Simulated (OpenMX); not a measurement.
# Ge (P6_3/mmc) in OpenMX: reference runs

How does Ge come out in PBE? The cell is run as given and disturbed.

All numbers are computed with OpenMX 3.8.5; they aren't measurements. Logs are shortened: lines on timing, memory, paths and dates and some standing lists are left out, and cuts for length are marked.

## Step 1: Starting point

Symmetry: P6_3/mmc, No. 194, hexagonal system. The conventional cell has a = 3.998 Å, b = 3.998 Å, c = 6.599 Å, α = 90.00°, β = 90.00°, γ = 120.00°. Ge (site symmetry 3m) has 4 Ge at 2.45 to 2.47 Å as nearest neighbours.

This isn't the form of Ge at room conditions, which is diamond.

## Step 2: Single point, PBE

Input file Ge.dat:

```
System.CurrrentDirectory             ./
System.Name                          Ge
DATA.PATH                            ./DFT_DATA13
level.of.stdout                      1
level.of.fileout                     0
Species.Number                       1
<Definition.of.Atomic.Species
  Ge  Ge7.0-s3p2d2           Ge_PBE13
Definition.of.Atomic.Species>

Atoms.Number                         4
Atoms.SpeciesAndCoordinates.Unit     FRAC
<Atoms.SpeciesAndCoordinates
    1  Ge    0.3333333333    0.6666666667    0.9370987500   2.000  2.000
    2  Ge    0.6666666667    0.3333333333    0.4370987500   2.000  2.000
    3  Ge    0.3333333333    0.6666666667    0.5629012500   2.000  2.000
    4  Ge    0.6666666667    0.3333333333    0.0629012500   2.000  2.000
Atoms.SpeciesAndCoordinates>

Atoms.UnitVectors.Unit               Ang
<Atoms.UnitVectors
     3.9975858431    0.0000000000    0.0000000000
    -1.9987929216    3.4620108940    0.0000000000
     0.0000000000    0.0000000000    6.5993779500
Atoms.UnitVectors>

scf.XcType                           GGA-PBE
scf.SpinPolarization                 off
scf.ElectronicTemperature            580.226
scf.energycutoff                     300.0
scf.maxIter                          100
scf.EigenvalueSolver                 band
scf.Kgrid                            9 9 5
scf.Mixing.Type                      rmm-diisk
scf.Init.Mixing.Weight               0.05
scf.Min.Mixing.Weight                0.001
scf.Max.Mixing.Weight                0.3
scf.Mixing.History                   25
scf.Mixing.StartPulay                8
scf.criterion                        1.0e-8
scf.stress.tensor                    on
MD.Type                              nomd
```

Potentials or basis: OpenMX 2013 PBE set, Ge7.0-s3p2d2, grid cutoff 300 Ry.

On the command line:

```console
> openmx Ge.dat -nt 1 > Ge.std
```

Ge.out:

```text
Required cutoff energy (Ryd) for 3D-grids = 300.0000
      Used cutoff energy (Ryd) for 3D-grids = 298.8479, 298.8479, 310.9511
  Num. of grids of a-, b-, and c-axes = 36, 36, 70

  Num.Grid1.    36
  Num.Grid2.    36
  Num.Grid3.    70

  Cell_Volume =    616.347639808836 (Bohr^3)
  GridVol     =      0.006793955465 (Bohr^3)
  Cell vectors (bohr) of the grid cell (gtv)
    gtv_a =  0.209842829424,  0.000000000000,  0.000000000000
    gtv_b = -0.104921414715,  0.181729221087,  0.000000000000
    gtv_c =  0.000000000000,  0.000000000000,  0.178157371722
    |gtv_a| =  0.209842829424
    |gtv_b| =  0.209842829429
    |gtv_c| =  0.178157371722

***********************************************************

***********************************************************
                  SCF history at MD= 1
***********************************************************

   SCF=   1  NormRD=  1.000000000000  Uele= -6.014168372443
   SCF=   2  NormRD=  0.584453854652  Uele= -6.007807121523
   SCF=   3  NormRD=  0.543895006568  Uele= -6.001167457442
   SCF=   4  NormRD=  0.394770204369  Uele= -5.975787668999
   SCF=   5  NormRD=  0.286705224868  Uele= -5.956186818868
   SCF=   6  NormRD=  0.208438059637  Uele= -5.941219148207
   SCF=   7  NormRD=  0.151737384310  Uele= -5.929853079155
   SCF=   8  NormRD=  0.110630133407  Uele= -5.921243746260
   SCF=   9  NormRD=  0.005370683084  Uele= -5.896126890739
   SCF=  10  NormRD=  0.000557530096  Uele= -5.893837498606
   SCF=  11  NormRD=  0.000228859078  Uele= -5.894016398797
   SCF=  12  NormRD=  0.000038910417  Uele= -5.894116967105
   SCF=  13  NormRD=  0.000008558121  Uele= -5.894132989055
   SCF=  14  NormRD=  0.000001466389  Uele= -5.894136694767
   SCF=  15  NormRD=  0.000000464122  Uele= -5.894137219528
   SCF=  16  NormRD=  0.000000092473  Uele= -5.894137416070
   SCF=  17  NormRD=  0.000000001714  Uele= -5.894137465769
   SCF=  18  NormRD=  0.000000002071  Uele= -5.894137466027

***********************************************************
        Total energy (Hartree) at MD = 1
***********************************************************

  Uele.         -5.894137466027

  Ukin.          5.759165378244
  UH0.        -255.876538407583
  UH1.           0.016327203324
  Una.          -7.517233900384
  Unl.           2.444242911638
  Uxc0.         -5.098571026863
  Uxc1.         -5.098571026863
  Ucore.       244.795327126538
  Uhub.          0.000000000000
  Ucs.           0.000000000000
  Uzs.           0.000000000000
  Uzo.           0.000000000000
  Uef.           0.000000000000
  UvdW           0.000000000000
  Utot.        -20.575851741948

  Note:
[... 19 lines left out ...]
  (see also PRB 72, 045121(2005) for the energy contributions)

  Chemical potential (Hartree)      -0.157953267179

***********************************************************
           Eigenvalues (Hartree) of SCF KS-eq.
***********************************************************

   Chemical Potential (Hatree) =  -0.15795326717949
   Number of States            =  16.00000000000009
   Eigenvalues
              Up-spin           Down-spin

   kloop=0
   k1=  -0.44444 k2=  -0.44445 k3=  -0.40000

    1   -0.53893576176401  -0.53893576176401
    2   -0.52275834348599  -0.52275834348599
    3   -0.45913358572351  -0.45913358572351
    4   -0.44082802491148  -0.44082802491148
    5   -0.28877463984226  -0.28877463984226
    6   -0.26612738466759  -0.26612738466759
    7   -0.25810999131856  -0.25810999131856
    8   -0.23316545216799  -0.23316545216799
    9   -0.13073225286192  -0.13073225286192
   10   -0.10601338455600  -0.10601338455600
   11   -0.06024365317087  -0.06024365317087
   12   -0.04929092266890  -0.04929092266890
   13    0.01453773021845   0.01453773021845
   14    0.07803898002431   0.07803898002431
   [... 62 higher levels ...]

   kloop=1
   k1=  -0.44444 k2=  -0.44445 k3=  -0.20000

    1   -0.54983191883639  -0.54983191883639
    2   -0.50625499819492  -0.50625499819492
    3   -0.47060650143114  -0.47060650143114
    4   -0.42068927004410  -0.42068927004410
    5   -0.31406064743008  -0.31406064743008
    6   -0.28249047787519  -0.28249047787519
    7   -0.25142208966796  -0.25142208966796
    8   -0.24386050831806  -0.24386050831806
    9   -0.10109014585940  -0.10109014585940
   10   -0.10046876569111  -0.10046876569111
   11   -0.03529004804932  -0.03529004804932
   12   -0.01818786605441  -0.01818786605441
   13   -0.00963247547722  -0.00963247547722
   14    0.06407071438970   0.06407071438970
   [... 62 higher levels ...]

   [... 200 further k-points ...]

   kloop=202
   k1=   0.00000 k2=  -0.00000 k3=   0.00000

    1   -0.62804095520802  -0.62804095520802
    2   -0.55513734555645  -0.55513734555645
    3   -0.43980669102931  -0.43980669102931
    4   -0.21409266147726  -0.21409266147726
    5   -0.21409060742118  -0.21409060742118
    6   -0.16470998244746  -0.16470998244746
    7   -0.16108006521624  -0.16108006521624
    8   -0.15933486917651  -0.15933486917651
    9   -0.15441838628068  -0.15441838628068
   10   -0.15440348870795  -0.15440348870795
   11   -0.07383118392730  -0.07383118392730
   12   -0.07375003761870  -0.07375003761870
   13   -0.05567369594627  -0.05567369594627
   14    0.01301262847949   0.01301262847949
   [... 62 higher levels ...]

***********************************************************
                   Mulliken populations
***********************************************************

  Total spin moment (muB)   0.000000000

                    Up spin      Down spin     Sum           Diff
      1   Ge      2.000000000  2.000000000   4.000000000   0.000000000
      2   Ge      2.000000000  2.000000000   4.000000000   0.000000000
      3   Ge      2.000000000  2.000000000   4.000000000   0.000000000
      4   Ge      2.000000000  2.000000000   4.000000000   0.000000000

 Sum of MulP: up   =     8.00000 down          =     8.00000
              total=    16.00000 ideal(neutral)=    16.00000

  Decomposed Mulliken populations

    1   Ge          Up spin      Down spin     Sum           Diff
            multiple
  s           0    0.803312729  0.803312729   1.606625458   0.000000000
   sum over m      0.803312729  0.803312729   1.606625458   0.000000000
  s           1    0.018464293  0.018464293   0.036928587   0.000000000
   sum over m      0.018464293  0.018464293   0.036928587   0.000000000
  s           2   -0.003483388 -0.003483388  -0.006966777   0.000000000
   sum over m     -0.003483388 -0.003483388  -0.006966777   0.000000000
   sum over m+mul  0.818293634  0.818293634   1.636587268   0.000000000
  px          0    0.370924742  0.370924742   0.741849483   0.000000000
  py          0    0.370908628  0.370908628   0.741817256   0.000000000
  pz          0    0.375616382  0.375616382   0.751232764   0.000000000
   sum over m      1.117449752  1.117449752   2.234899503   0.000000000
  px          1   -0.004048923 -0.004048923  -0.008097846   0.000000000
  py          1   -0.004029760 -0.004029760  -0.008059521   0.000000000
  pz          1   -0.005657692 -0.005657692  -0.011315383   0.000000000
   sum over m     -0.013736375 -0.013736375  -0.027472751   0.000000000
   sum over m+mul  1.103713376  1.103713376   2.207426753   0.000000000
  d3z^2-r^2   0    0.018903152  0.018903152   0.037806304   0.000000000
  dx^2-y^2    0    0.020707078  0.020707078   0.041414155   0.000000000
  dxy         0    0.020703004  0.020703004   0.041406009   0.000000000
  dxz         0    0.020225407  0.020225407   0.040450815   0.000000000
  dyz         0    0.020227915  0.020227915   0.040455829   0.000000000
   sum over m      0.100766556  0.100766556   0.201533112   0.000000000
  d3z^2-r^2   1   -0.006362931 -0.006362931  -0.012725862   0.000000000
  dx^2-y^2    1   -0.004240038 -0.004240038  -0.008480075   0.000000000
  dxy         1   -0.004241078 -0.004241078  -0.008482155   0.000000000
  dxz         1   -0.003965389 -0.003965389  -0.007930778   0.000000000
  dyz         1   -0.003964132 -0.003964132  -0.007928263   0.000000000
   sum over m     -0.022773566 -0.022773566  -0.045547133   0.000000000
   sum over m+mul  0.077992990  0.077992990   0.155985979   0.000000000

    2   Ge          Up spin      Down spin     Sum           Diff
            multiple
  s           0    0.803312729  0.803312729   1.606625458   0.000000000
   sum over m      0.803312729  0.803312729   1.606625458   0.000000000
  s           1    0.018464293  0.018464293   0.036928587   0.000000000
   sum over m      0.018464293  0.018464293   0.036928587   0.000000000
  s           2   -0.003483388 -0.003483388  -0.006966777   0.000000000
   sum over m     -0.003483388 -0.003483388  -0.006966777   0.000000000
   sum over m+mul  0.818293634  0.818293634   1.636587268   0.000000000
  px          0    0.370924741  0.370924741   0.741849482   0.000000000
  py          0    0.370908628  0.370908628   0.741817256   0.000000000
  pz          0    0.375616382  0.375616382   0.751232765   0.000000000
   sum over m      1.117449752  1.117449752   2.234899504   0.000000000
  px          1   -0.004048923 -0.004048923  -0.008097846   0.000000000
  py          1   -0.004029761 -0.004029761  -0.008059521   0.000000000
  pz          1   -0.005657692 -0.005657692  -0.011315383   0.000000000
   sum over m     -0.013736375 -0.013736375  -0.027472751   0.000000000
   sum over m+mul  1.103713376  1.103713376   2.207426753   0.000000000
  d3z^2-r^2   0    0.018903152  0.018903152   0.037806304   0.000000000
  dx^2-y^2    0    0.020707078  0.020707078   0.041414155   0.000000000
  dxy         0    0.020703004  0.020703004   0.041406009   0.000000000
  dxz         0    0.020225407  0.020225407   0.040450815   0.000000000
  dyz         0    0.020227915  0.020227915   0.040455829   0.000000000
   sum over m      0.100766556  0.100766556   0.201533112   0.000000000
[... 40 lines left out ...]
    4   Ge          Up spin      Down spin     Sum           Diff
            multiple
  s           0    0.803312729  0.803312729   1.606625458   0.000000000
   sum over m      0.803312729  0.803312729   1.606625458   0.000000000
  s           1    0.018464293  0.018464293   0.036928587   0.000000000
   sum over m      0.018464293  0.018464293   0.036928587   0.000000000
  s           2   -0.003483388 -0.003483388  -0.006966777   0.000000000
   sum over m     -0.003483388 -0.003483388  -0.006966777   0.000000000
   sum over m+mul  0.818293634  0.818293634   1.636587268   0.000000000
  px          0    0.370924742  0.370924742   0.741849483   0.000000000
  py          0    0.370908628  0.370908628   0.741817256   0.000000000
  pz          0    0.375616382  0.375616382   0.751232764   0.000000000
   sum over m      1.117449752  1.117449752   2.234899504   0.000000000
  px          1   -0.004048923 -0.004048923  -0.008097846   0.000000000
  py          1   -0.004029760 -0.004029760  -0.008059521   0.000000000
  pz          1   -0.005657692 -0.005657692  -0.011315383   0.000000000
   sum over m     -0.013736375 -0.013736375  -0.027472751   0.000000000
   sum over m+mul  1.103713376  1.103713376   2.207426753   0.000000000
  d3z^2-r^2   0    0.018903152  0.018903152   0.037806304   0.000000000
  dx^2-y^2    0    0.020707078  0.020707078   0.041414155   0.000000000
  dxy         0    0.020703004  0.020703004   0.041406009   0.000000000
  dxz         0    0.020225407  0.020225407   0.040450815   0.000000000
  dyz         0    0.020227915  0.020227915   0.040455829   0.000000000
   sum over m      0.100766556  0.100766556   0.201533112   0.000000000
  d3z^2-r^2   1   -0.006362931 -0.006362931  -0.012725862   0.000000000
  dx^2-y^2    1   -0.004240038 -0.004240038  -0.008480075   0.000000000
  dxy         1   -0.004241078 -0.004241078  -0.008482155   0.000000000
  dxz         1   -0.003965389 -0.003965389  -0.007930778   0.000000000
  dyz         1   -0.003964132 -0.003964132  -0.007928263   0.000000000
   sum over m     -0.022773566 -0.022773566  -0.045547133   0.000000000
   sum over m+mul  0.077992990  0.077992990   0.155985979   0.000000000

***********************************************************
       xyz-coordinates (Ang) and forces (Hartree/Bohr)
***********************************************************

<coordinates.forces
  4
    1    Ge    -0.00000   2.30801   6.18427  -0.000077217511  0.000012505947 -0.000717025823
    2    Ge     1.99879   1.15400   2.88458   0.000077224040 -0.000012509303 -0.000717025793
    3    Ge    -0.00000   2.30801   3.71480  -0.000077224041  0.000012509303  0.000717025810
    4    Ge     1.99879   1.15400   0.41511   0.000077217511 -0.000012505947  0.000717025806
coordinates.forces>

***********************************************************
       Fractional coordinates of the final structure
***********************************************************

     1     Ge     0.33333333330000   0.66666666670000   0.93709875000000
     2     Ge     0.66666666670000   0.33333333330000   0.43709875000000
     3     Ge     0.33333333330000   0.66666666670000   0.56290125000000
     4     Ge     0.66666666670000   0.33333333330000   0.06290125000000
```

It took 2.7 min on 1 thread of AMD EPYC 9R14 (Zen 4), shared host; peak memory 0.72 GiB.

What came out:

- Free energy: -559.8986 eV
- Pressure: 4.7 GPa
- Largest force: 0.037 eV/Å
- Band gap on the k mesh: 0.08 eV, indirect (least direct gap 0.13 eV)

Forces on the atoms (eV/Å):
```
Ge  -0.004  0.001 -0.037
Ge   0.004 -0.001 -0.037
Ge  -0.004  0.001  0.037
Ge   0.004 -0.001  0.037
```

Levels at points of the mesh, in eV from the valence-band top:
```csv
k point,band 4,band 5,band 6,band 7,band 8,band 9,band 10,band 11,band 12,band 13
"(0.00, 0.00, 0.00)",-1.49,-1.49,-0.15,-0.05,0.00,0.13,0.13,2.33,2.33,2.82
```

Caveat: an odd mesh through Γ misses points on the zone boundary, where band edges often lie; the basis of atomic orbitals isn't converged, which shifts pressures, moduli and gaps. Expect the measured gap to be larger: semilocal functionals such as PBE lack the derivative discontinuity.

[end of part 1 of 2]
